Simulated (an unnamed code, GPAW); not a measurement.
## A script for NaCuO2 (GLLB-SC)

These are simulated results from GPAW 26.7.0, not measurements. The cell began as a database structure and was relaxed with r2SCAN in plane waves (unnamed code). It may be hypothetical. All runs are without spin polarisation.

The symmetry is C2/m (No. 12, monoclinic); a = 6.390 Å, b = 2.729 Å, c = 6.076 Å, β = 120.8° in the conventional setting, 11.38 Å³ an atom. Na is surrounded by 6 O at 2.35–2.38 Å; Cu is surrounded by 4 O at 1.83 Å; O is surrounded by 2 Cu at 1.83 Å and 3 Na at 2.35–2.38 Å.

GLLB-SC is a model potential. Its fundamental gap is the Kohn-Sham gap plus a derivative discontinuity, which the script evaluates at the band edges among the listed k points. Its total energy isn't variational and serves nothing here.

The script, run.py:

```python
import json
from ase import Atoms
from gpaw import GPAW, PW, FermiDirac

atoms = Atoms(['Na', 'Cu', 'O', 'O'],
              cell=[[3.194869, -1.3646, -0.007016], [3.194869, 1.3646, -0.007016], [-3.097583, 0.0, 5.227658]],
              scaled_positions=[[-0.0, -0.0, 0.5], [0.0, 0.0, -0.0], [0.568114, 0.568114, 0.227069], [0.431886, 0.431886, 0.772931]],
              pbc=True)
calc = GPAW(mode=PW(400), xc='GLLBSC', kpts={'size': (6, 6, 4), 'gamma': True},
            occupations=FermiDirac(0.02), maxiter=100, legacy_gpaw=True, txt='gpaw.txt')
atoms.calc = calc
res = {'energy': atoms.get_potential_energy(force_consistent=True)}
res['electrons'] = calc.get_number_of_electrons()
res['k'] = calc.get_ibz_k_points().tolist()
res['levels'] = [calc.get_eigenvalues(kpt=i).tolist() for i in range(len(res['k']))]
points = [[0.0, 0.0, 0.0], [-0.311782, 0.311782, 0.0], [-0.688218, -0.311782, 0.0], [-0.5, -0.5, 0.0], [-0.5, -0.5, 0.5], [-0.721459, -0.278541, 0.5], [-0.278541, 0.278541, 0.5], [0.0, 0.0, 0.5], [-0.5, 0.0, 0.5], [-0.138021, 0.138021, -0.5], [-0.167125, 0.167125, 0.5]]
bands = calc.fixed_density(kpts=points, symmetry='off', nbands=round(res['electrons']) // 2 + 6, convergence={'bands': -2}, txt='bands.txt')
res['points'] = [bands.get_eigenvalues(kpt=i).tolist() for i in range(len(points))]
homo, lumo = bands.get_homo_lumo()
potential = calc.hamiltonian.xc.response.calculate_discontinuity_potential(homo, lumo)
res['discontinuity'] = bands.hamiltonian.xc.response.calculate_discontinuity(potential)
json.dump(res, open('results.json', 'w'))
print('free energy (eV):', round(res['energy'], 5))
```

Command: `python run.py`.

The log gpaw.txt, trimmed of paths, versions and times, then the last line on the terminal. An iter line gives the energy in eV and the logarithms of the changes of orbitals (plane waves alone) and density (c: converged):

```
___ ___ ___ _ _ _
 |   |   |_  | | | |

 | | | | | . | | | |

 |__ |  _|___|_____|  26.7.0
 |___|_|

Input parameters:
  kpts: {gamma: True,
         size: (6, 6, 4)}
  maxiter: 100
  mode: {ecut: 400.0,
         name: pw}
  occupations: {fixmagmom: False,
                name: fermi-dirac,
                width: 0.02}
  xc: GLLBSC

System changes: positions, numbers, cell, pbc, initial_charges, initial_magmoms

Initialize ...

species:
  Na:
    name:    Sodium
    Z:       11.0
    valence: 7
    core:    4
    charge:  0.0  # [|e|]
    compensation charges:
      type: gauss
      rc: 0.37  # [Å]
      lmax: 2
    cutoffs:
      filter: 2.17  # [Å]
      core: 2.51  # [Å]
    projectors
    | kind |    occ | energy [eV] | rcut [Å] |

    |------|--------|-------------|----------|

    |   3s |  1.000 |      -3.912 |    1.201 |

    |   2p |  6.000 |     -30.109 |    1.217 |

    |   3p |  0.000 |      -2.230 |    1.217 |

    |    s |        |      23.299 |    1.201 |

    |    d |        |       0.000 |    1.238 |

    Using partial waves for Na as LCAO basis

  Cu:
    name:    Copper
    Z:       29.0
    valence: 11
    core:    18
    charge:  0.0  # [|e|]
    compensation charges:
      type: gauss
      rc: 0.33  # [Å]
      lmax: 2
    cutoffs:
      filter: 2.06  # [Å]
      core: 2.38  # [Å]
    projectors
    | kind |    occ | energy [eV] | rcut [Å] |

    |------|--------|-------------|----------|

    |   4s |  1.000 |      -7.104 |    1.164 |

    |   4p |  0.000 |      -2.358 |    1.164 |

    |   3d | 10.000 |      -8.481 |    1.058 |

    |    s |        |      20.107 |    1.164 |

    |    p |        |      24.854 |    1.164 |

    |    d |        |      18.730 |    1.058 |

    Using partial waves for Cu as LCAO basis

  O:
    name:    Oxygen
    Z:       8.0
    valence: 6
    core:    2
    charge:  0.0  # [|e|]
    compensation charges:
      type: gauss
      rc: 0.21  # [Å]
      lmax: 2
    cutoffs:
      filter: 1.17  # [Å]
      core: 0.83  # [Å]
    projectors
    | kind |    occ | energy [eV] | rcut [Å] |

    |------|--------|-------------|----------|

    |   2s |  2.000 |     -28.986 |    0.688 |

    |   2p |  4.000 |     -13.358 |    0.598 |

    |    s |        |      -1.774 |    0.688 |

    |    p |        |      13.853 |    0.598 |

    |    d |        |       0.000 |    0.619 |

    Using partial waves for O as LCAO basis

Reference energy: -53458.490254  # eV

Spin-paired calculation

Convergence criteria:
 Maximum [total energy] change in last 3 cyles: 0.0005 eV / valence electron
 Maximum integral of absolute [dens]ity change: 0.0001 electrons / valence electron
 Maximum integral of absolute [eigenst]ate change: 4e-08 eV^2 / valence electron
 Maximum number of scf [iter]ations: 100
 (Square brackets indicate name in SCF output, whereas a 'c' in
 the SCF output indicates the quantity has converged.)

Symmetries present (total): 4

  ( 1  0  0)  ( 0  1  0)  ( 0 -1  0)  (-1  0  0)
  ( 0  1  0)  ( 1  0  0)  (-1  0  0)  ( 0 -1  0)
  ( 0  0  1)  ( 0  0  1)  ( 0  0 -1)  ( 0  0 -1)

144 k-points: 6 x 6 x 4 Monkhorst-Pack grid + [1/12,1/12,1/8]
47 k-points in the irreducible part of the Brillouin zone
       k-points in crystal coordinates                weights
   0:     0.00000000    0.00000000    0.00000000          1/144
   1:     0.00000000    0.00000000    0.25000000          2/144
   2:     0.00000000    0.00000000    0.50000000          1/144
   3:     0.16666667   -0.16666667    0.00000000          2/144
   4:     0.16666667   -0.16666667    0.25000000          4/144
   5:     0.16666667   -0.16666667    0.50000000          2/144
   6:     0.16666667    0.00000000   -0.25000000          4/144
   7:     0.16666667    0.00000000    0.00000000          4/144
   8:     0.16666667    0.00000000    0.25000000          4/144
   9:     0.16666667    0.00000000    0.50000000          4/144
          ...
  46:     0.50000000    0.50000000    0.50000000          1/144

Wave functions: Plane wave expansion
  Cutoff energy: 400.000 eV
  Number of coefficients (min, max): 814, 845
  Pulay-stress correction: 0.000000 eV/Ang^3 (de/decut=0.000000)
  Using FFTW library
  ScaLapack parameters: grid=1x1, blocksize=None
  Wavefunction extrapolation:
    Improved wavefunction reuse through dual PAW basis

Occupation numbers: Fermi-Dirac:
  width: 0.0200  # eV

Eigensolver
   Davidson(niter=2)

Densities:
  Coarse grid: 18*18*30 grid
  Fine grid: 36*36*60 grid
  Total Charge: 0.000000

Density mixing:
  Method: separate
  Backend: msr1
  Linear mixing parameter: 0.05
  old densities: 10
  Width of damping distribution: 1.1
  Damping of long wavelength oscillations: 20

Hamiltonian:
  XC and Coulomb potentials evaluated on a 36*36*60 grid
  Using the GLLBSC Exchange-Correlation functional
  External potential:
    NoExternalPotential

XC parameters: GLLBSC functional being used consists of
  -----------------------------------------------------------------------
  | Weight | Module     | Description                                   |

  -----------------------------------------------------------------------
  |  1.000 | SCREENING  | GGA_X_PBE_SOL with 2 nearest neighbor stencil |

  |  1.000 | RESPONSE   | eps=0.0500 eV                                 |

  |  1.000 | XC         | GGA_C_PBE_SOL with 2 nearest neighbor stencil |

  -----------------------------------------------------------------------

Total number of cores used: 1

Number of atoms: 4
Number of atomic orbitals: 24
Number of bands in calculation: 22
Number of valence electrons: 30
Bands to converge: occupied

... initialized

Initializing position-dependent things.

Density initialized from atomic densities
Creating initial wave functions:
  22 bands from LCAO basis set
Positions:
   0 Na    -1.548792    0.000000    2.613829    ( 0.0000,  0.0000,  0.0000)
   1 Cu     0.000000    0.000000    0.000000    ( 0.0000,  0.0000,  0.0000)
   2 O      2.926735    0.000000    1.179067    ( 0.0000,  0.0000,  0.0000)
   3 O      0.365420   -0.000000    4.034559    ( 0.0000,  0.0000,  0.0000)

Unit cell:
           periodic     x           y           z      points  spacing
  1. axis:    yes    3.194869   -1.364600   -0.007016    18     0.1358
  2. axis:    yes    3.194869    1.364600   -0.007016    18     0.1358
  3. axis:    yes   -3.097583    0.000000    5.227658    30     0.1740

  Lengths:   3.474100   3.474100   6.076465
  Angles:  118.068843 118.068843  46.256724

Effective grid spacing dv^(1/3) = 0.1673

iter:   1   -26.812556
iter:   2   -20.996567   -0.87  -1.08
iter:   3   -17.688914   -1.44  -1.15
iter:   4   -16.580282   -1.72  -1.37
iter:   5   -16.546078   -1.98  -1.66
iter:   6   -15.823187   -1.88  -1.71
iter:   7   -15.850205   -3.04  -2.46
iter:   8   -15.841586   -4.13  -2.75
iter:   9   -15.849073c  -4.45  -3.08
iter:  10   -15.838033c  -4.94  -3.11
iter:  11   -15.838179c  -6.00  -3.83
iter:  12   -15.837881c  -6.81  -3.98
iter:  13   -15.837342c  -7.78c -4.31c

Converged after 13 iterations.

Energy contributions relative to reference atoms: (reference = -53458.490254)

Kinetic:        -16.147272
Potential:      +16.383922
External:        +0.000000
XC:             -16.440617
Entropy (-ST):   -0.000000
Local:           +0.366625
SIC:             +0.000000
--------------------------
Free energy:    -15.837342
Extrapolated:   -15.837342

GLLBSC response reference energy: -0.32470 eV (from HOMO)

Showing only first 2 kpts
 Kpt  Band  Eigenvalues  Occupancy
  0    13     -0.78580    2.00000
  0    14     -0.39799    2.00000
  0    15      2.04762    0.00000
  0    16      5.08151    0.00000

  1    13     -1.24301    2.00000
  1    14     -0.35381    2.00000
  1    15      2.08930    0.00000
  1    16      5.59695    0.00000

Fermi level: 0.53194

Gap: 1.265 eV
Transition (v -> c):
  (s=0, k=2, n=14, [0.00, 0.00, 0.50]) -> (s=0, k=5, n=15, [0.17, -0.17, 0.50])
Direct/indirect transitions are different
Direct gap: 1.539 eV
Transition at: (s=0, k=5, n=14, [0.17, -0.17, 0.50])

free energy (eV): -15.83734
```

The gap in the log is over the mesh alone; results.json adds the listed points. GLLB-SC gives a gap of 1.63 eV (1.166 eV Kohn-Sham over the listed points plus 0.459 eV discontinuity). On the same cell, plane-wave PBE (unnamed code, 10×10×6 k points and the special points) gives a gap of 0.51 eV and r2SCAN a gap of 0.86 eV; on shared hosts these took about 15 and 37 core-seconds on the 4-atom cell. Semilocal gaps usually lie below measured ones.
